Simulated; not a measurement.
Runs of the program on CSO. The structure is trigonal, space group R3m (No. 160). The conventional cell has a = 6.588 Å, b = 6.588 Å, c = 6.071 Å, α = 90.00°, β = 90.00°, γ = 120.00°. S (site symmetry 3m) is surrounded by 1 C at 1.56 Å. O (site symmetry 3m) is surrounded by 1 C at 1.18 Å. C (site symmetry 3m) has 1 O at 1.18 Å as nearest neighbours. The cell comes from a database or a generator and needn't be the stable form of this composition.

| task | level | potentials or basis | k mesh | cutoff (eV) | smearing | basis error allowed | gap on the mesh (eV) | pressure (GPa) | largest force (eV/Å) |
| --- | --- | --- | --- | --- | --- | --- | --- | --- | --- |
| band structure | r2SCAN | all-electron LAPW, scalar-relativistic | 7 × 7 × 7 | 787 | fermi-dirac 0.05 eV | 0.002 eV/atom | (a) | -1.8 | 1.62 |
| phonons | PBEsol | all-electron LAPW, scalar-relativistic | 7 × 7 × 7 | 837 | fermi-dirac 0.05 eV | 0.002 eV/atom | 4.91 | - | 0.99 |
| single point | PBEsol | all-electron LAPW, scalar-relativistic | 4 × 4 × 4 | 788 | fermi-dirac 0.03 eV | 0.002 eV/atom | 4.95 | -0.7 | 0.99 |
| elastic constants | PBEsol | all-electron LAPW, scalar-relativistic | 5 × 5 × 5 | 837 | fermi-dirac 0.05 eV | 0.002 eV/atom | 4.95 | -0.7 | 0.99 |
| dielectric tensor | PBEsol | all-electron PAW datasets made for the crystal | 7 × 7 × 7 | 940 | fixed | - | 4.91 | - | - |

Alike in all rows: no spin polarisation; cell as given.

Q: Fill in the values left out.

A: (a) 5.37.

Caveats: an odd mesh through Γ misses points on the zone boundary, where band edges often lie (some runs); forces of over 1 eV/Å show positions far from the minimum, so gaps and moduli don't describe the material at rest (some runs).

The runs don't all hold the same shells in valence.

Time and hardware: 5 timed runs behind this needed 39 s to 22 min of wall time each (median 6.7 min), on 2 threads of AMD EPYC 7571 or Intel Xeon Platinum 8375C (Ice Lake). Among them: PBEsol single point (3 atoms), 39 s; r2SCAN band structure (3 atoms), 2 min; PBEsol elastic-constant run (3 atoms), 9.3 min; PBEsol phonon run, 22 min. Each time covers all that its run computed. The hosts were shared, and the program was a development build.
